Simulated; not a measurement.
The cell is a 14-atom cell of SrLa₂S₄ (I-42d) from a materials database; cell and atoms were relaxed with r2SCAN. The symmetry is I-42d (No. 122, tetragonal); a = 8.827 Å, c = 8.790 Å in the conventional setting, 24.46 Å³ an atom. Sr is surrounded by 8 S at 2.99–3.18 Å; La is surrounded by 8 S at 2.91–3.16 Å; S is surrounded by 4 La at 2.91–3.16 Å and 2 Sr at 2.99–3.18 Å.

The questions ask for values computed with an electronic-structure code on this geometry. Non-magnetic throughout; all numbers are computed.

**Question.** Is there a gap with r2SCAN, and of what kind?

**Answer.** The r2SCAN gap is direct at Γ: 2.63 eV.

**Question.** How does the gap change from r2SCAN to PBE+SOC (4×4×4)?

**Answer.** With PBE+SOC the gap is 2.20 eV and direct, at Γ. Spin-orbit coupling itself accounts for -0.05 eV. The gap differs by -0.43 eV from r2SCAN's.

**Question.** Estimate the gap with HSE06 on 2×2×2.

**Answer.** The HSE06 gap is direct at Γ: 3.12 eV. The gap differs by +0.49 eV from r2SCAN's.

**Question.** Estimate the gap with PBE0 on 2×2×2.

**Answer.** The PBE0 gap is direct at Γ: 3.83 eV. The gap differs by +1.20 eV from r2SCAN's.

**Question.** How strongly does the crystal screen a field with clamped ions (r2SCAN)?

**Answer.** ε∞: 6.49 along x and y, 6.46 along z. Born charges, averaged over directions: Sr +2.55, La +4.10, S -2.69 e. The program notes that the ground state's band table doesn't vouch for all the bands that the response reads.

Only the levels marked +SOC include spin-orbit coupling.

The meshes of the hybrids are coarse, so their gaps aren't converged to the digits shown.

Run times: 8 timed runs behind this (inputs of 14 atoms) needed 22 s to 3.4 min of wall time each (median 63 s), on one NVIDIA H100 GPU, with 2 threads of AMD EPYC 7R13 (Zen 3). For example: r2SCAN single point, 22 s; PBE band structure, 46 s; PBE0 single point, 60 s; r2SCAN relaxation, 65 s; PBE relaxation, 69 s; HSE06 single point, 74 s. Each time covers all that its run computed. The hosts were shared, and the program was a development build.
